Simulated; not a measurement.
# GeS2: field gradients as cell or settings change, part 3 of 4

Aim: follow the field gradients at the nuclei of GeS2 through further changes. The cell is a COD entry. Its positions were relaxed in an earlier run. Planned: z stretched by -3 %, ions relaxed; z stretched by -2 %, ions relaxed; z stretched by -1 %, ions relaxed; z stretched by +1 %, ions relaxed.

DFT, PBE, plane-wave PAW, default files, scalar-relativistic, frozen cores. Earlier steps stand in the parts before.

## (4) Z stretched by -1 %, ions relaxed

input.yaml, as its differences from that of step 3:

```diff
@@ -2,4 +2,4 @@
   lattice:
-    - [0.0, 11.17, 3.3614]
-    - [5.83, 0.0, 3.3614]
+    - [0.0, 11.17, 3.3957]
+    - [5.83, 0.0, 3.3957]
     - [5.83, 11.17, 0.0]
```

Run with:

```console
> dft run input.yaml --threads 4 --pin off --max-ram 8192MiB --backend cpu --events-out ev --progress --plain --runs-dir out
```

The program printed:

```text
Warning: output.stress: scf.convergence.dr2_threshold = 1e-7 eV (the SCF's general default) is looser than the 1.8e-9 eV advised for a printed stress (1e-10 eV for each atom of the cell: 18). What an SCF threshold leaves in a stress goes as its square root, and in the free energy as the threshold itself, and one threshold admits the most on a small cell: of the crystals measured, under no hybrid functional and no lock of the moments, on runs that ended without the residual-converged pass, on stresses that held no estimate of that error, the worst erred by over 100 MPa in a component at 1e-7 eV an atom and by under 5 at 1e-10. Every solve of this run answers to scf.convergence.dr2_threshold, and the tensor of one is reported: a single SCF on the reported geometry and on this run's grids (its basis.xc_grid and basis.ecutrho_ratio typed), with scf.convergence.dr2_threshold at 1.8e-9 eV or tighter, prints it and tightens no other solve. Else set scf.convergence.dr2_threshold to 1.8e-9 eV or tighter. The threshold is an SCF's pass mark: one that does not reach it within its budget of iterations ends unconverged, or closes short of it on a stop that the run arms, and scf.convergence.dr2_threshold's page says what that costs each kind of run
Warning: RAYON_NUM_THREADS=4 ignored (pool sized by the plan → 4); use --threads N
[... 9 set-up lines as earlier in the session ...]
Crystal: 18 atoms, lattice volume = 442.263 Å³
Basis set: ecut = 420 eV, 8649 PW (Γ), exchange–correlation on 160×96×180 points (8 copies of the dense FFT grid, shifted against one another)
Bands: 96, of which v1, the nominal top of the filled ones, is band 78 counted from 1 (77 counted from 0)
[... 2 set-up lines as earlier in the session ...]
k-points: 46 of 216 (time reversal used)
[... 8 set-up lines as earlier in the session ...]
SCF iter   1: F=—  HF=-36600.199399 eV  |F-HF|=—  |Δ(HF+E_count)|=         —  Δρ=1.55e-3  dr2=1.16e-2  ethr=1.77e-3  ⟨swp⟩=6.0  Hψ=17474  notcnv=0  defer=15
preconditioner: auto → Resta (q_TF=auto, 2.293 Å⁻¹)  ε∞=4.2  [insulator: Δε(μ)=2.305 eV  Ē_g=9.656 eV  σ=0.020 eV  W_gap=1.00  n_scr=98 (ndim 8)  ℏωp=17.3 eV  f_vac=0.109  D(μ)=0.00/eV (n_scr^D=0)  ε∞_Penn≈4.2]
SCF iter   2: F=—  HF=-36600.190401 eV  |F-HF|=—  |Δ(HF+E_count)|=   9.00e-3  Δρ=8.72e-4  dr2=2.74e-3  ethr=7.43e-6  ⟨swp⟩=2.0  Hψ=8961  notcnv=0  defer=497
SCF iter   3: F=—  HF=-36600.190771 eV  |F-HF|=—  |Δ(HF+E_count)|=   3.71e-4  Δρ=2.97e-4  dr2=3.23e-4  ethr=1.75e-6  ⟨swp⟩=2.0  Hψ=7450  notcnv=0  defer=497
SCF iter   4: F=—  HF=-36600.190706 eV  |F-HF|=—  |Δ(HF+E_count)|=   6.50e-5  Δρ=1.20e-4  dr2=5.68e-5  ethr=2.07e-7  ⟨swp⟩=2.0  Hψ=7450  notcnv=0  defer=497
iter 5 did not close the SCF: its close was put off for the readings that it lacked (scf_convergence_deferred on its scf_iter line)
SCF iter   5: F=-36600.190724 eV  HF=-36600.190735 eV  |F-HF|=1.07e-5  |Δ(HF+E_count)|=   2.87e-5  Δρ=4.83e-5  dr2=9.58e-6  ethr=3.64e-8  ⟨swp⟩=2.0  Hψ=7450  notcnv=0  defer=497
SCF iter   6: F=-36600.190732 eV  HF=-36600.190732 eV  |F-HF|=1.91e-7  |Δ(HF+E_count)|=   3.24e-6  Δρ=1.41e-5  dr2=9.44e-7  ethr=6.14e-9  ⟨swp⟩=2.0  Hψ=13194  notcnv=0
SCF 1 converged in 6 iterations: F = -36600.190732 eV  dr2 = 9.44e-7
relax step   1: F+E_penalty+E_count = -36600.19073206 eV  Δ(F+E_penalty+E_count) = +0.000e0 eV  max|allowed force component| = 2.285e-1 eV/Å  Δτ_max = 0.0000 Å  (6 SCF iters, dr2 threshold 1.00e-5 eV, accepted)
[... 2 set-up lines as earlier in the session ...]
iter 1 solved again at ethr=2.90e-6 eV; its pass at ethr=3.10e-3 eV (dr2=4.52e-3 eV) is discarded
SCF iter   1: F=—  HF=-36600.203675 eV  |F-HF|=—  |Δ(HF+E_count)|=         —  Δρ=1.46e-3  dr2=4.96e-3  ethr=2.90e-6  ⟨swp⟩=2.6  Hψ=13186  notcnv=0  defer=554
preconditioner: auto → Resta (q_TF=auto, 2.293 Å⁻¹)  ε∞=4.2  [insulator: Δε(μ)=2.288 eV  Ē_g=9.624 eV  σ=0.020 eV  W_gap=1.00  n_scr=98 (ndim 8)  ℏωp=17.3 eV  f_vac=0.106  D(μ)=0.00/eV (n_scr^D=0)  ε∞_Penn≈4.2]
SCF iter   2: F=—  HF=-36600.202899 eV  |F-HF|=—  |Δ(HF+E_count)|=   7.76e-4  Δρ=7.66e-4  dr2=1.33e-3  ethr=2.90e-6  ⟨swp⟩=2.0  Hψ=5954  notcnv=0  defer=554
SCF iter   3: F=—  HF=-36600.202526 eV  |F-HF|=—  |Δ(HF+E_count)|=   3.73e-4  Δρ=7.99e-5  dr2=3.71e-5  ethr=8.50e-7  ⟨swp⟩=2.9  Hψ=7376  notcnv=0  defer=554
SCF iter   4: F=—  HF=-36600.202529 eV  |F-HF|=—  |Δ(HF+E_count)|=   3.44e-6  Δρ=2.84e-5  dr2=4.28e-6  ethr=2.09e-9  ⟨swp⟩=4.3  Hψ=15498  notcnv=0
SCF iter   5: F=-36600.202531 eV  HF=-36600.202531 eV  |F-HF|=1.49e-7  |Δ(HF+E_count)|=   1.45e-6  Δρ=9.71e-6  dr2=5.16e-7  ethr=2.09e-9  ⟨swp⟩=4.0  Hψ=13382  notcnv=0
SCF 2 converged in 5 iterations: F = -36600.202531 eV  dr2 = 5.16e-7
relax step   2: F+E_penalty+E_count = -36600.20253077 eV  Δ(F+E_penalty+E_count) = -1.180e-2 eV  max|allowed force component| = 5.560e-2 eV/Å  Δτ_max = 0.0208 Å  (5 SCF iters, dr2 threshold 3.26e-6 eV, accepted)
SCF iter   1: F=—  HF=-36600.205026 eV  |F-HF|=—  |Δ(HF+E_count)|=         —  Δρ=6.06e-4  dr2=7.38e-4  ethr=4.27e-6  ⟨swp⟩=3.0  Hψ=8236  notcnv=0  defer=554
preconditioner: auto → Resta (q_TF=auto, 2.293 Å⁻¹)  ε∞=4.2  [insulator: Δε(μ)=2.279 eV  Ē_g=9.617 eV  σ=0.020 eV  W_gap=1.00  n_scr=98 (ndim 8)  ℏωp=17.3 eV  f_vac=0.106  D(μ)=0.00/eV (n_scr^D=0)  ε∞_Penn≈4.2]
SCF iter   2: F=—  HF=-36600.204908 eV  |F-HF|=—  |Δ(HF+E_count)|=   1.18e-4  Δρ=3.10e-4  dr2=1.92e-4  ethr=4.73e-7  ⟨swp⟩=1.0  Hψ=5106  notcnv=0  defer=554
SCF iter   3: F=—  HF=-36600.204887 eV  |F-HF|=—  |Δ(HF+E_count)|=   2.04e-5  Δρ=3.48e-5  dr2=8.00e-6  ethr=1.23e-7  ⟨swp⟩=2.1  Hψ=7365  notcnv=0  defer=554
SCF iter   4: F=—  HF=-36600.204643 eV  |F-HF|=—  |Δ(HF+E_count)|=   2.45e-4  Δρ=1.30e-5  dr2=9.36e-7  ethr=5.13e-9  ⟨swp⟩=2.0  Hψ=7450  notcnv=0  defer=554
SCF iter   5: F=—  HF=-36600.204643 eV  |F-HF|=—  |Δ(HF+E_count)|=   2.19e-7  Δρ=4.69e-6  dr2=1.28e-7  ethr=6.00e-10  ⟨swp⟩=2.0  Hψ=7303  notcnv=0  defer=554
SCF iter   6: F=-36600.204643 eV  HF=-36600.204643 eV  |F-HF|=5.53e-10  |Δ(HF+E_count)|=   4.10e-8  Δρ=2.14e-6  dr2=2.81e-8  ethr=6.41e-11  ⟨swp⟩=4.0  Hψ=13560  notcnv=0
SCF 3 converged in 6 iterations: F = -36600.204643 eV  dr2 = 2.81e-8
relax step   3: F+E_penalty+E_count = -36600.20464278 eV  Δ(F+E_penalty+E_count) = -2.112e-3 eV  max|allowed force component| = 2.331e-2 eV/Å  Δτ_max = 0.0072 Å  (6 SCF iters, accepted)
SCF iter   1: F=—  HF=-36600.205159 eV  |F-HF|=—  |Δ(HF+E_count)|=         —  Δρ=2.83e-4  dr2=1.81e-4  ethr=8.74e-7  ⟨swp⟩=2.0  Hψ=7956  notcnv=0  defer=554
preconditioner: auto → Resta (q_TF=auto, 2.293 Å⁻¹)  ε∞=4.2  [insulator: Δε(μ)=2.284 eV  Ē_g=9.617 eV  σ=0.020 eV  W_gap=1.00  n_scr=98 (ndim 8)  ℏωp=17.3 eV  f_vac=0.106  D(μ)=0.00/eV (n_scr^D=0)  ε∞_Penn≈4.2]
SCF iter   2: F=—  HF=-36600.205129 eV  |F-HF|=—  |Δ(HF+E_count)|=   2.95e-5  Δρ=1.45e-4  dr2=4.71e-5  ethr=1.16e-7  ⟨swp⟩=1.0  Hψ=5106  notcnv=0  defer=554
SCF iter   3: F=—  HF=-36600.204873 eV  |F-HF|=—  |Δ(HF+E_count)|=   2.56e-4  Δρ=1.70e-5  dr2=2.26e-6  ethr=3.02e-8  ⟨swp⟩=3.0  Hψ=7898  notcnv=0  defer=554
SCF iter   4: F=—  HF=-36600.204874 eV  |F-HF|=—  |Δ(HF+E_count)|=   4.05e-8  Δρ=6.59e-6  dr2=2.87e-7  ethr=1.45e-9  ⟨swp⟩=2.0  Hψ=5310  notcnv=0  defer=554
SCF iter   5: F=-36600.204874 eV  HF=-36600.204874 eV  |F-HF|=1.82e-8  |Δ(HF+E_count)|=   7.40e-8  Δρ=1.91e-6  dr2=2.85e-8  ethr=6.41e-11  ⟨swp⟩=4.0  Hψ=13984  notcnv=0
SCF 4 converged in 5 iterations: F = -36600.204874 eV  dr2 = 2.85e-8
relax step   4: F+E_penalty+E_count = -36600.20487360 eV  Δ(F+E_penalty+E_count) = -2.308e-4 eV  max|allowed force component| = 1.002e-2 eV/Å  Δτ_max = 0.0030 Å  (5 SCF iters, accepted)
NSCF: frozen V_eff on 46 k-points
the band table was solved once a step of the walk had ended and its energy, with any forces and stress, was formed, with the checks that follow a solve (21031 applications of the Hamiltonian). They found nothing against the state; the energy, forces and stress were not computed again (output.eigenvalues in the input reference)
SCF converged after 5 iterations
Free energy (F): -36600.204874 eV
Harris-Foulkes:  -36600.204874 eV  (|F-HF|=1.82e-8)
Internal energy: -36600.204874 eV  (E = F + TS)
E sigma→0 (E₀):  -36600.204874 eV
Fermi energy:    4.991727 eV
--- Per-component energies (eV) ---
  E_band       = -1370.297392
  E_kinetic    = 1942.161649
  E_local      = -21047.911738  (includes V_loc(G=0)·N_el)
  E_nonlocal   = 2870.758421
  E_hartree    = 9125.581547
  E_xc         = -1612.415211
  E_vxc        = -1428.486481  (∫ρ·V_xc dr)
  E_paw        = -19335.841634  (= ΣΔE_a)
  E_vpaw       = -1957.977422  (= ΣTr[D̂ρ^β])
  E_aug_tail   = 0.001745  (compensation charges beyond the density's cutoff)
  E_ewald      = -8542.539653
  E_smearing   = -0.000000  (= −TS)
  E_closure    = -0.000000  (closes the sum)
  Σ components = -36600.204874   (vs F -36600.204874, Δ=0.00e0)
--- Forces (eV/Å), atoms counted from 1 ---
  atom   1  Ge     0.00000000     0.00000000     0.01002894
  atom   2  Ge     0.00000000     0.00000000     0.01002894
  atom   3  Ge    -0.00108855    -0.00733662     0.00185520
  atom   4  Ge     0.00108855     0.00733662     0.00185520
  atom   5  Ge     0.00108855    -0.00733662     0.00185520
  atom   6  Ge    -0.00108855     0.00733662     0.00185520
  atom   7  S      0.00047883    -0.00040939    -0.00381812
  atom   8  S     -0.00047883     0.00040939    -0.00381812
  atom   9  S     -0.00047883    -0.00040939    -0.00381812
  atom  10  S      0.00047883     0.00040939    -0.00381812
  atom  11  S      0.00248667     0.00392750    -0.00232219
  atom  12  S     -0.00248667    -0.00392750    -0.00232219
  atom  13  S     -0.00248667     0.00392750    -0.00232219
  atom  14  S      0.00248667    -0.00392750    -0.00232219
  atom  15  S      0.00046570    -0.00114356    -0.00070366
  atom  16  S     -0.00046570     0.00114356    -0.00070366
  atom  17  S     -0.00046570    -0.00114356    -0.00070366
  atom  18  S      0.00046570     0.00114356    -0.00070366
  max |Σ_I F_I| component: 1.03e-4 eV/Å
--- Stress (GPa, compression-positive) ---
        2.574290       0.000000       0.000000
        0.000000       2.542409       0.000000
        0.000000       0.000000       2.156963
  P = ⅓ Tr σ = 2.4246 GPa (24.246 kbar)
--- PAW observables at the nuclei: V_zz in 10²¹ V/m², potentials from the cell's mean, atoms counted from 1 ---
  atom   1  Ge V_zz =    -2.155117   η = 0.1012   by run symmetry: allowed   C_q = +10.2137 MHz
            electrostatic potential = -4316.561511 V   contact ρ = none
  atom   2  Ge V_zz =    -2.155117   η = 0.1012   by run symmetry: allowed   C_q = +10.2137 MHz
            electrostatic potential = -4316.561511 V   contact ρ = none
  atom   3  Ge V_zz =    -1.479667   η = 0.2214   by run symmetry: allowed   C_q = +7.0125 MHz
            electrostatic potential = -4316.594828 V   contact ρ = none
  atom   4  Ge V_zz =    -1.479667   η = 0.2214   by run symmetry: allowed   C_q = +7.0125 MHz
            electrostatic potential = -4316.594828 V   contact ρ = none
  atom   5  Ge V_zz =    -1.479667   η = 0.2214   by run symmetry: allowed   C_q = +7.0125 MHz
            electrostatic potential = -4316.594828 V   contact ρ = none
  atom   6  Ge V_zz =    -1.479667   η = 0.2214   by run symmetry: allowed   C_q = +7.0125 MHz
            electrostatic potential = -4316.594828 V   contact ρ = none
  atom   7  S  V_zz =   -18.569471   η = 0.4064   by run symmetry: allowed   C_q = +31.1611 MHz
            electrostatic potential = -1630.500741 V   contact ρ = none
  atom   8  S  V_zz =   -18.569471   η = 0.4064   by run symmetry: allowed   C_q = +31.1611 MHz
            electrostatic potential = -1630.500741 V   contact ρ = none
  atom   9  S  V_zz =   -18.569471   η = 0.4064   by run symmetry: allowed   C_q = +31.1611 MHz
            electrostatic potential = -1630.500741 V   contact ρ = none
  atom  10  S  V_zz =   -18.569471   η = 0.4064   by run symmetry: allowed   C_q = +31.1611 MHz
            electrostatic potential = -1630.500741 V   contact ρ = none
  atom  11  S  V_zz =   -19.837451   η = 0.4178   by run symmetry: allowed   C_q = +33.2889 MHz
            electrostatic potential = -1630.607073 V   contact ρ = none
  atom  12  S  V_zz =   -19.837451   η = 0.4178   by run symmetry: allowed   C_q = +33.2889 MHz
            electrostatic potential = -1630.607073 V   contact ρ = none
  atom  13  S  V_zz =   -19.837451   η = 0.4178   by run symmetry: allowed   C_q = +33.2889 MHz
            electrostatic potential = -1630.607073 V   contact ρ = none
  atom  14  S  V_zz =   -19.837451   η = 0.4178   by run symmetry: allowed   C_q = +33.2889 MHz
            electrostatic potential = -1630.607073 V   contact ρ = none
  atom  15  S  V_zz =   -18.862078   η = 0.3575   by run symmetry: allowed   C_q = +31.6522 MHz
            electrostatic potential = -1630.584759 V   contact ρ = none
  atom  16  S  V_zz =   -18.862078   η = 0.3575   by run symmetry: allowed   C_q = +31.6522 MHz
            electrostatic potential = -1630.584759 V   contact ρ = none
  atom  17  S  V_zz =   -18.862078   η = 0.3575   by run symmetry: allowed   C_q = +31.6522 MHz
            electrostatic potential = -1630.584759 V   contact ρ = none
  atom  18  S  V_zz =   -18.862078   η = 0.3575   by run symmetry: allowed   C_q = +31.6522 MHz
            electrostatic potential = -1630.584759 V   contact ρ = none
--- Band table (eV; the first three rows and the last of 46) ---
  k-point 0: bands = ["-20.5913", "-20.5893", "-20.5772", "-20.5769", "-20.5732", "-20.5726", "-20.5616", "-20.5605", "-20.5557", "-20.5541", "-20.5540", "-20.5529", "-20.5467", "-20.5418", "-20.5386", "-20.5333", "-20.5292", "-20.5280", "-20.5245", "-20.5245", "-20.5159", "-20.5129", "-20.5074", "-20.5062", "-20.5029", "-20.5025", "-20.5015", "-20.5011", "-20.4983", "-20.4978", "-10.4194", "-9.9386", "-9.3651", "-8.6363", "-8.6121", "-8.5163", "-8.0054", "-7.8679", "-7.8646", "-7.8210", "-7.8164", "-7.7931", "-4.3996", "-4.1427", "-4.1245", "-3.1233", "-2.6967", "-2.1250", "-1.1471", "-0.5762", "-0.5260", "0.3168", "0.3598", "0.4015", "0.5394", "0.6480", "0.6651", "1.0200", "1.2637", "1.5102", "1.6993", "1.7352", "1.8653", "1.9989", "2.0686", "2.2155", "2.2213", "2.9218", "3.1537", "3.3377", "3.3444", "3.3994", "3.5554", "3.5817", "3.5949", "3.6648", "3.7049", "3.7195", "6.1492", "6.3696", "6.5378", "6.6627", "6.7121", "6.8618", "7.9027", "7.9385", "8.2794", "8.2873", "8.7061", "8.8297", "8.8331", "9.0349", "9.1387", "9.4760", "9.5753", "9.6197"]
  k-point 1: bands = ["-20.5912", "-20.5894", "-20.5771", "-20.5761", "-20.5734", "-20.5724", "-20.5620", "-20.5605", "-20.5556", "-20.5542", "-20.5540", "-20.5521", "-20.5466", "-20.5420", "-20.5386", "-20.5334", "-20.5299", "-20.5285", "-20.5246", "-20.5245", "-20.5158", "-20.5132", "-20.5073", "-20.5060", "-20.5029", "-20.5026", "-20.5017", "-20.5009", "-20.4982", "-20.4978", "-10.3647", "-9.9055", "-9.3554", "-8.7142", "-8.6563", "-8.5558", "-8.0318", "-7.8998", "-7.8897", "-7.8317", "-7.8145", "-7.7778", "-4.2835", "-4.1429", "-4.0219", "-3.0981", "-2.6048", "-2.0148", "-1.0746", "-0.6439", "-0.3963", "0.1286", "0.3127", "0.3949", "0.5204", "0.7023", "0.8228", "1.0031", "1.2232", "1.4557", "1.5430", "1.7356", "1.7808", "1.8492", "2.1359", "2.2006", "2.2929", "2.9031", "3.0695", "3.1367", "3.2400", "3.3509", "3.4345", "3.4945", "3.5399", "3.6752", "3.7123", "3.7509", "6.1414", "6.4845", "6.6821", "6.7509", "6.8159", "6.9330", "8.0033", "8.1043", "8.2550", "8.3316", "8.5661", "8.7684", "8.8295", "9.0260", "9.1208", "9.5019", "9.6462", "9.7381"]
  k-point 2: bands = ["-20.5909", "-20.5896", "-20.5770", "-20.5745", "-20.5736", "-20.5711", "-20.5638", "-20.5609", "-20.5556", "-20.5542", "-20.5540", "-20.5493", "-20.5461", "-20.5424", "-20.5390", "-20.5336", "-20.5324", "-20.5288", "-20.5248", "-20.5246", "-20.5156", "-20.5137", "-20.5071", "-20.5055", "-20.5038", "-20.5022", "-20.5018", "-20.5003", "-20.4982", "-20.4979", "-10.2340", "-9.8116", "-9.3902", "-8.8889", "-8.7557", "-8.5917", "-8.0864", "-7.9421", "-7.9142", "-7.8669", "-7.8200", "-7.7618", "-4.1677", "-4.1040", "-3.7462", "-2.9787", "-2.4687", "-1.7657", "-0.8731", "-0.6713", "-0.2484", "-0.0775", "0.1864", "0.2661", "0.4839", "0.6802", "0.9275", "1.0757", "1.1943", "1.3072", "1.4298", "1.5934", "1.7201", "1.7750", "1.9245", "2.0855", "2.4259", "2.7427", "2.8208", "2.9950", "3.1302", "3.2063", "3.3346", "3.4087", "3.5171", "3.6565", "3.7441", "3.7725", "6.2716", "6.4590", "6.6597", "6.8938", "7.0751", "7.2082", "8.0353", "8.0993", "8.2614", "8.4669", "8.5700", "8.6897", "8.7986", "9.1360", "9.2256", "9.4948", "9.6349", "9.7029"]
  k-point 45: bands = ["-20.5902", "-20.5902", "-20.5747", "-20.5747", "-20.5685", "-20.5685", "-20.5667", "-20.5667", "-20.5550", "-20.5550", "-20.5469", "-20.5469", "-20.5448", "-20.5448", "-20.5390", "-20.5390", "-20.5326", "-20.5326", "-20.5251", "-20.5251", "-20.5148", "-20.5148", "-20.5057", "-20.5057", "-20.5039", "-20.5039", "-20.4995", "-20.4995", "-20.4988", "-20.4988", "-9.8444", "-9.8444", "-9.4079", "-9.4079", "-8.5830", "-8.5830", "-8.0292", "-8.0292", "-7.9945", "-7.9945", "-7.8560", "-7.8560", "-3.8515", "-3.8515", "-2.9721", "-2.9721", "-2.2725", "-2.2725", "-0.5043", "-0.5043", "-0.4840", "-0.4840", "0.2436", "0.2436", "0.3477", "0.3477", "0.7466", "0.7466", "1.2621", "1.2621", "1.5227", "1.5227", "1.9099", "1.9099", "2.2247", "2.2247", "2.3252", "2.3252", "2.7285", "2.7285", "2.8434", "2.8434", "3.2517", "3.2517", "3.4877", "3.4877", "3.7895", "3.7895", "6.7070", "6.7070", "7.0827", "7.0827", "7.1601", "7.1601", "8.1701", "8.1701", "8.2294", "8.2294", "9.0839", "9.0839", "9.1099", "9.1099", "9.3316", "9.3316", "9.4073", "9.4073"]
--- Relaxed structure (4 steps of the walk, 4 accepted, 0 SCFs on fresh bases) ---
  F+E_penalty+E_count = -36600.20487360 eV   max|allowed force component| = 1.002e-2 eV/Å
  atoms:
    - { symbol: Ge, position: [0.006550221146401809, 0.006550221146401809, -0.006550221146401809] }
    - { symbol: Ge, position: [0.25655022114640175, 0.25655022114640186, 0.2434497788535982] }
    - { symbol: Ge, position: [0.0038410744362975535, 0.9705021902670978, 0.2741915266296351] }
    - { symbol: Ge, position: [0.9705021902670976, 0.003841074436297831, 0.7514652086669695] }
    - { symbol: Ge, position: [0.4985347913330302, 0.9758084733703649, 0.2794978097329023] }
    - { symbol: Ge, position: [0.9758084733703649, 0.49853479133303025, 0.24615892556370267] }
    - { symbol: S, position: [0.23710002176956088, 0.1807996847492259, 0.9136580163498109] }
    - { symbol: S, position: [0.18079968474922595, 0.23710002176956083, 0.6684422771314023] }
    - { symbol: S, position: [0.5815577228685975, 0.33634198365018925, 0.06920031525077408] }
    - { symbol: S, position: [0.3363419836501892, 0.5815577228685976, 0.01289997823043909] }
    - { symbol: S, position: [0.6607167635037048, 1.0243186436507685, 0.3022705427040291] }
    - { symbol: S, position: [1.0243186436507685, 0.6607167635037048, 0.012694050141497604] }
    - { symbol: S, position: [0.23730594985850206, 0.947729457295971, 0.2256813563492316] }
    - { symbol: S, position: [0.9477294572959709, 0.23730594985850223, 0.5892832364962955] }
    - { symbol: S, position: [0.7505364095084359, 0.6096349910185073, 0.5055606445501627] }
    - { symbol: S, position: [0.6096349910185073, 0.7505364095084359, 0.13426795492289434] }
    - { symbol: S, position: [0.1157320450771055, 0.7444393554498376, 0.6403650089814932] }
    - { symbol: S, position: [0.7444393554498374, 0.11573204507710566, 0.49946359049156425] }
--- Löwdin populations: 18 sites ---
  site symbol       q [e]
     0     Ge     13.4039
     1     Ge     13.4039
     2     Ge     13.4183
     3     Ge     13.4183
     4     Ge     13.4183
     5     Ge     13.4183
     6      S      6.2218
     7      S      6.2218
     8      S      6.2218
     9      S      6.2218
    10      S      6.2026
    11      S      6.2026
    12      S      6.2026
    13      S      6.2026
    14      S      6.1983
    15      S      6.1983
    16      S      6.1983
    17      S      6.1983
  spilling = 0.006592 (of n_electrons = 156.000000)
```

Run time: 52 s. Hardware: 4 threads of AMD EPYC 9R45 (Zen 5), shared host; peak memory 2.6 GiB.

Relaxation path:

```tsv
step	energy change (eV)	largest force component (eV/Å)
1	0.0000	0.228
2	-0.0118	0.056
3	-0.0139	0.023
4	-0.0141	0.010
```

Largest displacement: 0.022 Å (atom 17 and its like, S); mean 0.012 Å.

State: gap on the mesh 2.29 eV, largest force 0.010 eV/Å, pressure 2.4 GPa.

Against step 2 (V_zz in 10²¹ V/m²):

```tsv
site	atoms	V_zz, step 2	V_zz, step 4	η, step 2	η, step 4
Ge1	1, 2	-2.33	-2.16	0.16	0.10
Ge3	3, 4, 5, …	-1.47	-1.48	0.33	0.22
S7	7, 8, 9, …	-18.49	-18.57	0.41	0.41
S11	11, 12, 13, …	-19.79	-19.84	0.41	0.42
S15	15, 16, 17, …	-18.71	-18.86	0.34	0.36
```

The sizes of the gradients above 0.15 moved by 0.8 % in the median, 7 % at the site that moves most (small gradients counted from 0.15; Ge1, -2.33 to -2.16). With rigid cores the core electrons don't respond to the crystal's field.

(Part 3 of 4 ends here.)
